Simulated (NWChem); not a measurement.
# CaS (Oldhamite) (Fm-3m) in NWChem: notebook

One crystal, CaS (Oldhamite), is run at these levels: PBE; tasks: single point.

All numbers are computed with NWChem 7.2.2; they aren't measurements. Logs are shortened: lines on timing, memory, paths and dates and some standing lists are left out, and cuts for length are marked.

## Step 1: The structure

Symmetry: Fm-3m, No. 225, cubic system. Conventional cell: a = 5.686 Å, b = 5.686 Å, c = 5.686 Å, α = 90.00°, β = 90.00°, γ = 90.00°. Ca (site symmetry m-3m) has 6 S at 2.84 Å as nearest neighbours. Around S (site symmetry m-3m) lie 6 Ca at 2.84 Å.

## Step 2: Single point, PBE

cas.nw

```
start cas
title "CaS scf"
memory 1800 mb
geometry units angstrom nocenter noautosym noautoz print
  system crystal
    lattice_vectors
         0.0000000000    2.8430000000    2.8430000000
         2.8430000000    0.0000000000    2.8430000000
         2.8430000000    2.8430000000    0.0000000000
  end
  Ca  0.0000000000  0.0000000000  0.0000000000
  S  -0.5000000000 -0.5000000000 -0.5000000000
end
nwpw
  simulation_cell
    ngrid 30 30 30
  end
  xc pbe96
  cutoff 30.0
  ewald_ncut 8
  ewald_rcut 3.0
  pseudopotentials
    Ca library TM
    S library TM
  end
  monkhorst-pack 2 2 2
  smear 0.0018375 fermi orbitals 5
  scf pulay alpha 0.5 iterations 5 outer_iterations 1
  loop 10 10
  tolerances 1e-08 1e-08
end
set includestress .true.
task band gradient
```

Potentials or basis: NWChem's TM library (Troullier-Martins).

On the command line:

```bash
> nwchem cas.nw > cas.out
```

cas.out:

```text
Northwest Computational Chemistry Package (NWChem) 7.2.2
             --------------------------------------------------------

                                NWChem Input Module
                                -------------------

                                      CaS scf
                                      -------

                             Geometry "geometry" -> ""
                             -------------------------

 Output coordinates in angstroms (scale by  1.889725989 to convert to a.u.)

  No.       Tag          Charge          X              Y              Z
 ---- ---------------- ---------- -------------- -------------- --------------
    1 Ca                  20.0000     0.00000000     0.00000000     0.00000000
    2 S                   16.0000     2.84300000     2.84300000     2.84300000

      Lattice Parameters
      ------------------

      lattice vectors in angstroms (scale by  1.889725989 to convert to a.u.)

      a1=<   0.000   2.843   2.843 >
      a2=<   2.843   0.000   2.843 >
      a3=<   2.843   2.843   0.000 >
      a=       4.021 b=      4.021 c=       4.021
      alpha=  60.000 beta=  60.000 gamma=  60.000
      omega=    46.0

      reciprocal lattice vectors in a.u.

      b1=<  -0.585   0.585   0.585 >
      b2=<   0.585  -0.585   0.585 >
      b3=<   0.585   0.585  -0.585 >

      Atomic Mass
      -----------

      Ca                39.962590
      S                 31.972070

          **********************************************************
[... 12 lines left out ...]
          **********************************************************
          ================ input data ========================
 Generating 1d pseudopotential for Ca

 Generated formatted_filename: ./Ca.cpp
 Generating 1d pseudopotential for S

 Generated formatted_filename: ./S.cpp
 random planewave guess, initial psi:cas.movecs
-   spin, nalpha, nbeta: 1    9    0

 input psi filename:./cas.movecs

 options:
      boundary conditions  = periodic    (version3)
      electron spin        = restricted
      exchange-correlation = PBE96 (White and Bird) parameterization

 elements involved in the cluster:
      1: Ca  core charge: 2.0  lmax=2
             comment    : Troullier-Martins pseudopotential
             pseudpotential type            :   0
             highest angular component      :   2
             local potential used           :   0
             number of non-local projections:   8
             semicore corrections included  :  2.560 (radius)  1.122 (charge)
             cutoff =   2.870   3.462   3.017
      2: S   core charge: 6.0  lmax=2
             comment    : Troullier-Martins pseudopotential
             pseudpotential type            :   0
             highest angular component      :   2
             local potential used           :   2
             number of non-local projections:   4
             semicore corrections included  :  0.930 (radius)  1.502 (charge)
             cutoff =   1.759   1.759   1.759

 total charge:   0.000

 atomic composition:
     Ca  :  1     S   :  1

 number of electrons: spin up=    4.00  spin down=    4.00 (Fourier space)
 number of orbitals:  spin up=       9  spin down=       9 (Fourier space)

 supercell:
      lattice:    a1=<   0.000   5.372   5.372 >
                  a2=<   5.372   0.000   5.372 >
                  a3=<   5.372   5.372   0.000 >
      reciprocal: b1=<  -0.585   0.585   0.585 >
                  b2=<   0.585  -0.585   0.585 >
                  b3=<   0.585   0.585  -0.585 >
      lattice:    a=       7.598 b=      7.598 c=       7.598
                  alpha=  60.000 beta=  60.000 gamma=  60.000
                  omega=       310.1

      Ewald summation: cut radius=    3.00  and  8
                       Madelung Wigner-Seitz=    1.79174723 (alpha=    2.88828212 rs= 4.19909942)

 brillouin zone:
      number of zone points:     4 (reduced from 4 zone points without symmetry)
      weight=   0.250  ks=<   0.250   0.250   0.250 >, k=<   0.146   0.146   0.146>
      weight=   0.250  ks=<  -0.250   0.250   0.250 >, k=<   0.439  -0.146  -0.146>
      weight=   0.250  ks=<   0.250  -0.250   0.250 >, k=<  -0.146   0.439  -0.146>
      weight=   0.250  ks=<   0.250   0.250  -0.250 >, k=<  -0.146  -0.146   0.439>

 computational grids:
      density     cutoff= 60.000  fft=  30x  30x  30(     6855 waves     6855 per task)
      wavefnc   1 cutoff= 30.000  fft=  30x  30x  30(     2442 waves     2442 per task)
      wavefnc   2 cutoff= 30.000  fft=  30x  30x  30(     2424 waves     2424 per task)
      wavefnc   3 cutoff= 30.000  fft=  30x  30x  30(     2424 waves     2424 per task)
      [... further points ...]

[... 8 lines left out ...]
      scf algorithm        = Johnson-Pulay mixing (15 histories)
      scf mixing type      = density
      scf mixing parameter = 0.5000
      Kerker damping       = 0.0000

[... 8 lines left out ...]
    iter.           Energy         DeltaE       DeltaRho        DeltaV
    ---------------------------------------------------------------------
       1   -0.1018881267E+02   -0.36970E+01    0.28428E+00    0.28428E+00
       2   -0.1215235458E+02   -0.19635E+01    0.19294E-01    0.15506E-01
       3   -0.1230516991E+02   -0.15282E+00    0.87064E-02    0.46628E-02
       4   -0.1232021542E+02   -0.15046E-01    0.11563E-02    0.91297E-03
       5   -0.1232447791E+02   -0.42625E-02    0.39361E-03    0.19505E-03
       6   -0.1232612109E+02   -0.16432E-02    0.16866E-04    0.65404E-04
[... 9 lines left out ...]
      16   -0.1232666374E+02   -0.16886E-07    0.44940E-09    0.47363E-08
      17   -0.1232666375E+02   -0.27634E-08    0.29702E-09    0.42213E-08
    - Writing fractional density.
      Filename:./cas.rho
  *** tolerance ok.    iteration terminated.

          =============  summary of results  =================

 number of electrons: spin up=    4.00000  down=    4.00000 (real space)

 total     energy    :  -0.1232666375E+02 (   -0.61633E+01/ion)
 total orbital energy:  -0.1275188130E+00
 hartree   energy    :   0.2040238584E+01
 exc-corr  energy    :  -0.4108147623E+01
 ion-ion   energy    :  -0.9750973653E+01 (   -0.48755E+01/ion)
 smearing  energy    :   0.0000000000E+00

 K.S. kinetic energy :   0.4466609503E+01
 K.S. V_l  energy    :  -0.6927184640E+01
 K.S. V_nl energy    :   0.1952312934E+01
 K.S. V_Hart energy  :   0.4080477168E+01
 K.S. V_xc energy    :  -0.3700815679E+01
 K.S. V_so energy    :   0.0000000000E+00
 Virial Coefficient  :  -0.1028791573E+01

 Fermi energy =     0.1904035E+00 (   5.181eV)

 Brillouin zone point:      1
    weight=  0.250000
    k     =<   0.250   0.250   0.250> . <b1,b2,b3>
          =<   0.146   0.146   0.146>

 orbital energies:
     0.3195642E+00 (   8.696eV) occ=0.000
     0.3046598E+00 (   8.290eV) occ=0.000
     0.2818459E+00 (   7.669eV) occ=0.000
     0.1000910E+00 (   2.724eV) occ=1.000
     0.1000888E+00 (   2.724eV) occ=1.000
     0.5795964E-01 (   1.577eV) occ=1.000
    -0.2819193E+00 (  -7.671eV) occ=1.000

 Brillouin zone point:      2
    weight=  0.250000
    k     =<  -0.250   0.250   0.250> . <b1,b2,b3>
          =<   0.439  -0.146  -0.146>

 orbital energies:
     0.3689480E+00 (  10.040eV) occ=0.000
     0.3559767E+00 (   9.687eV) occ=0.000
     0.2642651E+00 (   7.191eV) occ=0.000
     0.8755715E-01 (   2.383eV) occ=1.000
     0.7010041E-01 (   1.908eV) occ=1.000
     0.3325433E-01 (   0.905eV) occ=1.000
    -0.2684308E+00 (  -7.304eV) occ=1.000

 Brillouin zone point:      3
    weight=  0.250000
    k     =<   0.250  -0.250   0.250> . <b1,b2,b3>
          =<  -0.146   0.439  -0.146>

 orbital energies:
     0.3635767E+00 (   9.894eV) occ=0.000
     0.3563795E+00 (   9.698eV) occ=0.000
     0.2642628E+00 (   7.191eV) occ=0.000
     0.8755853E-01 (   2.383eV) occ=1.000
     0.7009998E-01 (   1.908eV) occ=1.000
     0.3325349E-01 (   0.905eV) occ=1.000
    -0.2684309E+00 (  -7.304eV) occ=1.000

 Brillouin zone point:      4
    weight=  0.250000
    k     =<   0.250   0.250  -0.250> . <b1,b2,b3>
          =<  -0.146  -0.146   0.439>

 orbital energies:
     0.3560541E+00 (   9.689eV) occ=0.000
     0.3555711E+00 (   9.676eV) occ=0.000
     0.2642617E+00 (   7.191eV) occ=0.000
     0.8755855E-01 (   2.383eV) occ=1.000
     0.7010000E-01 (   1.908eV) occ=1.000
     0.3325327E-01 (   0.905eV) occ=1.000
    -0.2684308E+00 (  -7.304eV) occ=1.000

 Total BAND energy   :  -0.1232666375E+02

========================
= Gradient calculation =
========================

Translation force removed: (   -0.00000   -0.00000    0.00000)

          =============  Ion Gradients =================
 Ion Forces:
        1 Ca   (    0.00000    0.00000   -0.00000 )
        2 S    (   -0.00000   -0.00000    0.00001 )
        C.O.M. (   -0.00000   -0.00000    0.00000 )
          ===============================================
          |F|       =   0.704636E-05
          |F|/nion  =   0.352318E-05
          max|Fatom|=   0.550215E-05 (   0.000eV/Angstrom)

 Generated formatted_stress_filename: ./Ca.cpp2

 Generated formatted_stress_filename: ./S.cpp2

======================
= Stress calculation =
======================

          ============= total gradient ==============
      S =  (    0.00305    0.00187    0.00187 )
           (    0.00187    0.00306    0.00186 )
           (    0.00187    0.00186    0.00306 )
          ===================================================
          |S|      = 0.69925E-02

       dE/da     =     0.00264
       dE/db     =     0.00264
       dE/dc     =     0.00263
       dE/dalpha =    -0.01430
       dE/dbeta  =    -0.01419
       dE/dgamma =    -0.01415

 output psi filename:./cas.movecs
```

Wall time 18 s (1 thread of Arm Neoverse V2, shared host); peak memory 0.11 GiB.

The run converged, but some of its settings lie outside the range that counts as converged, so its numbers aren't taken as properties of the crystal.

What came out:

```
Free energy : -335.4256 eV
Pressure    : -1.9 GPa
```

Caveat: the k mesh is coarse (spacing up to 0.96 Å⁻¹), so the values aren't converged; potentials of this library can shift pressures by several GPa and gaps by up to half an eV, enough to turn an indirect gap into a direct one; the shifted mesh breaks the cell's symmetry.

## Step 3: Single point, PBE

Changes to cas.nw since step 2:

```diff
@@ -15,6 +15,6 @@
   simulation_cell
-    ngrid 30 30 30
+    ngrid 32 32 32
   end
   xc pbe96
-  cutoff 30.0
+  cutoff 39.0
   ewald_ncut 8
```

Potentials or basis: NWChem's TM library (Troullier-Martins).

On the command line:

```bash
> nwchem cas.nw > cas.out
```

It took 22 s on 1 thread of Arm Neoverse V2, shared host; peak memory 0.12 GiB.

The run converged, but some of its settings lie outside the range that counts as converged, so its numbers aren't taken as properties of the crystal.

What came out:

```yaml
Free_energy: -335.3342 eV
Pressure: -1.8 GPa
```

Caveat: the k mesh is coarse (spacing up to 0.96 Å⁻¹), so the values aren't converged; potentials of this library can shift pressures by several GPa and gaps by up to half an eV, enough to turn an indirect gap into a direct one; the shifted mesh breaks the cell's symmetry.

## Step 4: Single point, PBE

Changes to cas.nw since step 3:

```diff
@@ -15,6 +15,6 @@
   simulation_cell
-    ngrid 32 32 32
+    ngrid 36 36 36
   end
   xc pbe96
-  cutoff 39.0
+  cutoff 51.0
   ewald_ncut 8
```

On the command line:

```bash
> nwchem cas.nw > cas.out
```

Wall time 36 s (1 thread of Arm Neoverse V2, shared host); peak memory 0.15 GiB.

These settings aren't checked as converged: the numbers below hold their error.

Results:

* Free energy: -335.3879 eV
* Pressure: -2.2 GPa

Caveat: the k mesh is coarse (spacing up to 0.96 Å⁻¹), so the values aren't converged; potentials of this library can shift pressures by several GPa and gaps by up to half an eV, enough to turn an indirect gap into a direct one; the shifted mesh breaks the cell's symmetry.
